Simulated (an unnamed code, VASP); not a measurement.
## BAs: VASP beside the unnamed code

POSCAR

```
BAs
1.0
    0.0000000000      2.3885000000      2.3885000000
    2.3885000000      0.0000000000      2.3885000000
    2.3885000000      2.3885000000      0.0000000000
B As
1 1
Direct
    0.0000000000      0.0000000000      0.0000000000
    0.7761670505      0.7238329495      0.7761670505
```

Contents of INCAR.step1:

```
  ALGO = Normal
  EDIFF = 1E-4
  ENCUT = 520
  GGA = PE
  ISMEAR = 0
  LASPH = True
  LCHARG = False
  LREAL = False
  LWAVE = True
  NBANDS = 11
  NELM = 100
  PREC = Accurate
  SIGMA = 0.05
```

The input INCAR.step2:

```
  ALGO = Normal
  EDIFF = 1E-6
  ENCUT = 520
  ISIF = 2
  ISMEAR = 0
  ISTART = 1
  LASPH = True
  LCHARG = False
  LMIXTAU = True
  LREAL = False
  LWAVE = False
  METAGGA = R2SCAN
  NBANDS = 11
  NELM = 100
  PREC = Accurate
  SIGMA = 0.05
```

The input KPOINTS:

```
k-points
0
Gamma
  10 10 10
```

Input for the unnamed code:

```yaml
crystal:
  lattice:
    - [0.0, 2.3885, 2.3885]
    - [2.3885, 0.0, 2.3885]
    - [2.3885, 2.3885, 0.0]
  atoms:
    - { symbol: B, position: [0.0, 0.0, 0.0] }
    - { symbol: As, position: [0.7761670505, 0.7238329495, 0.7761670505] }
basis:
  ecutwfc: 500
kpoints:
  mp_grid: { grid: [10, 10, 10] }
hamiltonian:
  xc: r2scan
scf:
  occupations: { method: gaussian, width: 0.05 }
output:
  forces: true
  stress: true
  eigenvalues: true
```

Change from the starting cell: all As atoms moved +0.125 Å, as atom 2 along Cartesian [0 1 0].

Alike in both runs: task single point; functional r2SCAN; k mesh 10 × 10 × 10; occupations gaussian, width 0.05 eV; no spin polarisation.

```csv
,VASP,unnamed code
version,VASP 6.6.1,unnamed code
potentials or method,"VASP PAW PBE potentials, release 64 (B, As)","scalar-relativistic, plane waves, PAW"
plane-wave cutoff (eV),520,500
valence electrons in the cell,8,18
```

```tsv
	VASP	unnamed code	unnamed code less VASP
gap on the k mesh at the Fermi level (eV)	0.30	0.30	+0.004
least direct gap on the mesh (eV)	1.81	1.81	-0.001
pressure (GPa)	1.9	1.7	-0.28
largest component of the traceless stress (GPa)	5.14	4.99	-0.159
rms of the force components (eV/Å)	1.220	1.207	-0.0125
```

Atom by atom the forces differ by 0.013 eV/Å (rms over components). The two sets of potentials don't hold the same shells in valence.

Caveats: the PAW data sets were made with another functional, which shifts forces and pressure a little (VASP). A k mesh can miss the band edges.
